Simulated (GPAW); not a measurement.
WSeS:

```xyz
6
Lattice="3.2481 0.0000 0.0000 -1.6241 2.8129 0.0000 0.0000 0.0000 13.4588" Properties=species:S:1:pos:R:3 pbc="T T T"
W     1.6241    0.9376   10.0019
W     0.0000    1.8753    3.4568
Se    1.6241    0.9376    1.7594
Se    0.0000    1.8753   11.6994
S     0.0000    1.8753    8.4758
S     1.6241    0.9376    4.9829
```

The cell comes from a database or a generator and needn't be the stable form of this composition.

Base run:

```yaml
Program: GPAW 26.7.0
Functional: PBEsol
Potentials_or_basis: PAW data sets generated in the run's folder for this functional
Cutoff: 600 eV
Basis: pw
k_mesh: 9 × 9 × 2
Occupations: fermi-dirac, width 0.05 eV
Spin: no spin polarisation
```

Its results: band gap on the k mesh 1.16 eV, indirect (least direct gap 1.61 eV); pressure -2.7 GPa; largest force 0.113 eV/Å.

Problem. The run is repeated on the same cell with these changes: k mesh from 9 × 9 × 2 to 6 × 6 × 2. What comes out?

Solution. Band gap on the k mesh 1.08 eV, indirect (least direct gap 1.61 eV); pressure -2.7 GPa; largest force 0.112 eV/Å.

Caveats: spin-orbit coupling is left out, which moves the levels of the heavy elements; this functional lacks dispersion, which binds the layers, so the pressure and a relaxed spacing across them are unreliable; an odd mesh through Γ misses points on the zone boundary, where band edges often lie (some runs).

Wall times with 6 atoms in the input: PBEsol single point, 80 s; PBEsol band structure, 3.1 min. They ran on one thread of Arm Neoverse V2. The times give a sense of scale, and aren't a controlled comparison. The hosts were shared with other jobs, which can slow a run.
